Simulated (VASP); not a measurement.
Wanted: the native input for a VASP 6.6.1 run.

- Task: electric field gradients
- Functional: PBE
- Potentials or basis: VASP PAW PBE potentials, release 64 (Si, N)
- Cutoff: 520 eV
- k mesh: 4 × 4 × 5
- Occupations: fermi-dirac, width 0.02 eV
- Spin: no spin polarisation
- Dipole correction: no
- Further INCAR settings: LREAL = Auto; ALGO = Fast; EDIFF = 1e-08; NBANDS = 84

The structure of Si3N4 lies in POSCAR:

```
Si3N4
1.0
    7.7522441986      0.0000000000      0.0000000000
   -3.8761220993      6.7136404124      0.0000000000
    0.0000000000      0.0000000000      5.6188519591
Si N
12 16
Direct
    0.0818385600      0.5695935600      0.1963971800
    0.4877550000      0.9181614400      0.1963971800
    0.9137693700      0.1671871600      0.9884792700
    0.5695935600      0.0818385600      0.6963971800
    0.0862306300      0.2534177900      0.4884792700
    0.1671871600      0.9137693700      0.4884792700
    0.4304064400      0.5122450000      0.1963971800
    0.7465822100      0.8328128400      0.4884792700
    0.9181614400      0.4877550000      0.6963971800
    0.5122450000      0.4304064400      0.6963971800
    0.8328128400      0.7465822100      0.9884792700
    0.2534177900      0.0862306300      0.9884792700
    0.3444522200      0.3900008900      0.4690688800
    0.0455486700      0.6555477800      0.4690688800
    0.3900008900      0.3444522200      0.9690688800
    0.6099991100      0.9544513300      0.4690688800
    0.0000000000      0.0000000000      0.9890080700
    0.9963785800      0.3147330500      0.7348454500
    0.0000000000      0.0000000000      0.4890080700
    0.6666666667      0.3333333333      0.6407472700
    0.6816455300      0.6852669500      0.2348454500
    0.6555477800      0.0455486700      0.9690688800
    0.9544513300      0.6099991100      0.9690688800
    0.3333333333      0.6666666667      0.1407472700
    0.0036214200      0.3183544700      0.2348454500
    0.3183544700      0.0036214200      0.7348454500
    0.6852669500      0.6816455300      0.7348454500
    0.3147330500      0.9963785800      0.2348454500
```

Measurements of this composition are mostly on another form, of space group No. 176.

One way to write it, as run:

INCAR

```
PREC = Accurate
ENCUT = 520
EDIFF = 1E-8
ISMEAR = -1
SIGMA = 0.02
LREAL = Auto
LASPH = True
NELM = 100
ALGO = Fast
ISIF = 2
LWAVE = False
LCHARG = False
GGA = PE
LEFG = True
NBANDS = 84
```

KPOINTS

```
Automatic mesh
0
Gamma
  4 4 5
```

Potentials or basis: VASP PAW PBE potentials, release 64 (Si, N).

Command:

```sh
$ cat potpaw_PBE.64/Si/POTCAR potpaw_PBE.64/N/POTCAR > POTCAR
$ mpirun -np 1 vasp_std > vasp.out
```

Results of the run:

```
Pressure               : 5.4 GPa
Largest force          : 0.130 eV/Å
Band gap on the k mesh : 4.72 eV, indirect (least direct gap 4.78 eV)
```

Caveat: an odd mesh through Γ misses points on the zone boundary, where band edges often lie.

It took 12 min on 1 thread of Intel(R) Xeon(R) Platinum 8488C (Sapphire Rapids), on a shared host, peak memory 0.49 GiB.
